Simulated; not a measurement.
# TiSe2: stiffness from a series of strains

```xyz
3
Lattice="3.5360 0.0000 0.0000 -1.7680 3.0623 0.0000 0.0000 0.0000 6.0040" Properties=species:S:1:pos:R:3 pbc="T T T"
Ti    0.0000    0.0000    0.0000
Se    0.0000    2.0415    1.5322
Se    1.7680    1.0208    4.4718
```

Atom numbers follow the list: Ti1, Se2, Se3.

The cell is COD entry 1548816, which may be a prediction rather than a measurement; nothing was relaxed.

All numbers below come from DFT, PBE, all-electron LAPW, scalar-relativistic.

Numerical set-up: a Γ-centred 12×12×6 k mesh, Fermi–Dirac smearing of 0.03 eV, basis error target 1 meV/atom, no spin polarisation.

The strain is applied along the Cartesian axes of the cell as listed (the other components stay zero). Fractional coordinates are held (clamped ions).

σ is the change of stress from the unstrained cell, whose pressure is 1.50 GPa (positive in compression); in σ tension is positive, so slopes are stress–strain coefficients at that pressure. In a metal the k mesh adds noise.

Only quantities that a quadratic follows smoothly over the whole series are listed; rougher ones are left out.

| εxx = εyy | σzz (GPa) | σxx (GPa) |
| --- | --- | --- |
| -0.0300 | -4.63 | -6.40 |
| -0.0200 | -2.89 | -4.11 |
| -0.0100 | -1.35 | -1.98 |
| 0.0000 | 0.00 | 0.00 |
| 0.0200 | 2.25 | 3.53 |
| 0.0300 | 3.23 | 5.06 |

Q: Fit the series and read off the stiffness at zero strain.

A: Least-squares fits y = p0 + p1 x + p2 x² to the rows give σzz (GPa): p1 = 130, p2 = -790; σxx (GPa): p1 = 191, p2 = -750. So C13 + C23 = 130 GPa and C11 + C12 = 191 GPa, for these axes.

Q: One run, at εxx = εyy = 0.0100, is withheld. Predict its row.

A: The fits give 1.23, 1.84; the run gave 1.19, 1.84.

Run times: 7 timed runs behind this (inputs of 3 atoms) took 65 to 71 s of wall time each (median 68 s), on one thread of Arm Neoverse V1 or Arm Neoverse V2 (where recorded). Launch command of the longest: `dft run input.yaml --threads 1 --pin off --max-ram 6144MiB --backend cpu --events-out ev --progress --plain --runs-dir out`. Some hosts were shared, so the times are rough. The program was a development build.
